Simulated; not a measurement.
Relaxing AlIn2N3

Level of theory: DFT r2SCAN, scalar-relativistic, plane waves, PAW.

The start is a database structure of AlIn2N3, space group Cmc2_1 (No. 36).

The final relaxation ran on this input, with the default PAW datasets:

```yaml
crystal:
  lattice:
    - [5.1043838584, -2.9365610726, 0.0]
    - [5.1043838584, 2.9365610726, 0.0]
    - [0.0, 0.0, 5.4414531938]
  atoms:
    - { symbol: Al, position: [0.3410564172, 0.6589435828, 0.4891306944] }
    - { symbol: Al, position: [0.6589435828, 0.3410564172, 0.9891306944] }
    - { symbol: In, position: [0.9883109647, 0.3355039075, 0.4867296972] }
    - { symbol: In, position: [0.6644960925, 0.0116890353, 0.4867296972] }
    - { symbol: In, position: [0.0116890353, 0.6644960925, 0.9867296972] }
    - { symbol: In, position: [0.3355039075, 0.9883109647, 0.9867296972] }
    - { symbol: "N", position: [0.9694125331, 0.3329130633, 0.8856822713] }
    - { symbol: "N", position: [0.6670869367, 0.0305874669, 0.8856822713] }
    - { symbol: "N", position: [0.0305874669, 0.6670869367, 0.3856822713] }
    - { symbol: "N", position: [0.3329130633, 0.9694125331, 0.3856822713] }
    - { symbol: "N", position: [0.3680060212, 0.6319939788, 0.8380453686] }
    - { symbol: "N", position: [0.6319939788, 0.3680060212, 0.3380453686] }
basis:
  ecutwfc: 500
kpoints:
  mp_grid: { grid: [6, 6, 6] }
hamiltonian:
  xc: r2scan
scf:
  occupations: { method: gaussian, width: 0.02 }
output:
  forces: true
  stress: true
  eigenvalues: true
relax:
  adjacent_minimum: "off"
  f_tol: 0.01
  max_steps: 80
  cell: { stress_tol: 0.05 }
```

Launched as:

```bash
dft run input.yaml --threads 4 --pin off --max-ram 10240MiB --backend cpu --events-out ev --progress --plain --runs-dir out
```

Time: 77 s on 4 threads of Intel(R) Xeon(R) Platinum 8488C (Sapphire Rapids) (shared host), peak memory 1.1 GiB.

End of the output:

```
SCF converged after 4 iterations
Free energy (F): -25844.153118 eV
Harris-Foulkes:  -25844.153118 eV  (|F-HF|=1.42e-10)
Internal energy: -25844.153118 eV  (E = F + TS)
E sigma→0 (E₀):  -25844.153118 eV
Fermi energy:    9.402945 eV
--- Per-component energies (eV) ---
  E_band       = -21.952912
  E_kinetic    = 1816.427269
  E_local      = -5751.057122  (includes V_loc(G=0)·N_el)
  E_nonlocal   = 1769.500255
  E_hartree    = 2237.564541
  E_xc         = -1235.118340
  E_vxc        = -995.948958  (∫ρ·V_xc dr)
  E_paw        = -18471.419731  (= ΣΔE_a)
  E_vpaw       = -1396.822053  (= ΣTr[D̂ρ^β])
  E_aug_tail   = 0.000135  (compensation charges beyond the density's cutoff)
  E_vtau       = 60.818494  (kinetic-family band-sum trace: ∫τ·v_τ [+ j·A + Jᵃ·Aᵃ] dr)
  E_ewald      = -6213.614704
  E_core_change = 3.564580  (= ΣΔE_core)
  E_smearing   =  0.000000  (= −TS)
  E_closure    = 0.000000  (closes the sum)
  Σ components = -25844.153118   (vs F -25844.153118, Δ=0.00e0)
--- Forces (eV/Å), atoms counted from 1 ---
  atom   1  Al     0.00000000     0.00187590     0.00065893
  atom   2  Al     0.00000000    -0.00187590     0.00065893
  atom   3  In     0.00510546    -0.00059079    -0.00114551
  atom   4  In    -0.00510546    -0.00059079    -0.00114551
  atom   5  In    -0.00510546     0.00059079    -0.00114551
  atom   6  In     0.00510546     0.00059079    -0.00114551
  atom   7  N     -0.00156002    -0.00086907     0.00017816
  atom   8  N      0.00156002    -0.00086907     0.00017816
  atom   9  N      0.00156002     0.00086907     0.00017816
  atom  10  N     -0.00156002     0.00086907     0.00017816
  atom  11  N      0.00000000    -0.00063816     0.00130514
  atom  12  N      0.00000000     0.00063816     0.00130514
  max |Σ_I F_I| component: 5.87e-5 eV/Å
--- Stress (GPa, compression-positive) ---
        0.023550       0.000000       0.000000
        0.000000      -0.010893       0.000000
        0.000000       0.000000      -0.005917
  P = ⅓ Tr σ = 0.0022 GPa (0.022 kbar)
--- Relaxed structure (2 steps of the walk, 2 accepted, 1 SCFs on fresh bases) ---
  F+E_penalty+E_count = -25844.15311768 eV   max|allowed force component| = 5.105e-3 eV/Å   (the final SCF, on the basis selected at the relaxed cell)
  cell:  # Å, volume = 163.1134 Å³
    - [5.102555, -2.936961, 0.000000]
    - [5.102555, 2.936961, 0.000000]
    - [0.000000, 0.000000, 5.442192]
  atoms:
    - { symbol: Al, position: [0.341041, 0.658959, 0.489071] }
    - { symbol: Al, position: [0.658959, 0.341041, 0.989071] }
    - { symbol: In, position: [0.988209, 0.335449, 0.486770] }
    - { symbol: In, position: [0.664551, 0.011791, 0.486770] }
    - { symbol: In, position: [0.011791, 0.664551, 0.986770] }
    - { symbol: In, position: [0.335449, 0.988209, 0.986770] }
    - { symbol: N, position: [0.969528, 0.332901, 0.885732] }
    - { symbol: N, position: [0.667099, 0.030472, 0.885732] }
    - { symbol: N, position: [0.030472, 0.667099, 0.385732] }
    - { symbol: N, position: [0.332901, 0.969528, 0.385732] }
    - { symbol: N, position: [0.368094, 0.631906, 0.837926] }
    - { symbol: N, position: [0.631906, 0.368094, 0.337926] }
```

Total energies depend on the potentials used, so only differences within one code and one set of settings carry meaning.

The result has space group Cmc2_1 (No. 36). Around Al lie 4 N at 1.89–1.91 Å; In has 4 N at 2.16–2.17 Å; N on Wyckoff site b (4 atoms of the primitive cell) has 1 Al at 1.89 Å and 3 In at 2.16–2.17 Å; N on Wyckoff site a (2 atoms of the primitive cell) has 2 Al at 1.90–1.91 Å and 2 In at 2.17 Å.

Against the elements it lies at -0.599 eV/atom. Formation energies are uncorrected and refer to the elements' standard structures at the same level (N₂ as a molecule).

Symmetry constrained the relaxation, so the result can be a saddle point.